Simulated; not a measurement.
The system is ZrS.

```
Zr S
1.0
     0.00000    2.62500    2.62500
     2.62500    0.00000    2.62500
     2.62500    2.62500    0.00000
Zr S
1 1
Direct
  0.00000 0.00000 0.00000
  0.50000 0.50000 0.50000
```

Program: an electronic-structure code. Alike in all runs: task band structure; cell as given; basis error allowed 0.001 eV/atom.

Order these runs on this cell by their pressure, lowest first.
A. level LDA; potentials or basis all-electron LAPW, scalar-relativistic; spin off; k mesh 9 × 9 × 9; cutoff (eV) 211; smearing fermi-dirac 0.05 eV
B. level PBE; potentials or basis all-electron LAPW, scalar-relativistic; spin off; k mesh 9 × 9 × 9; cutoff (eV) 212; smearing fermi-dirac 0.05 eV
C. level PBE+D3(BJ); potentials or basis all-electron LAPW, relativistic spinors; spin SOC, no magnetisation; k mesh 7 × 7 × 7; cutoff (eV) 214; smearing gaussian 0.1 eV

A (-9.1 GPa), C (-6.1 GPa), B (-1.6 GPa).

Caveats: the k mesh is thin for a metal, which can move the energy by tens of meV per atom (some runs); pairwise dispersion overbinds metals, which lowers pressure and volume (some runs).

Wall-clock times with 2 atoms in the input: LDA band structure, 7.6 s on one thread of Arm Neoverse V2; PBE band structure, 9.3 s on one thread of Arm Neoverse V2; PBE+D3(BJ) band structure with spin-orbit coupling, 60 s on one thread of Arm Neoverse V1. This isn't a like-for-like benchmark. The hosts were shared, and the program was a development build.
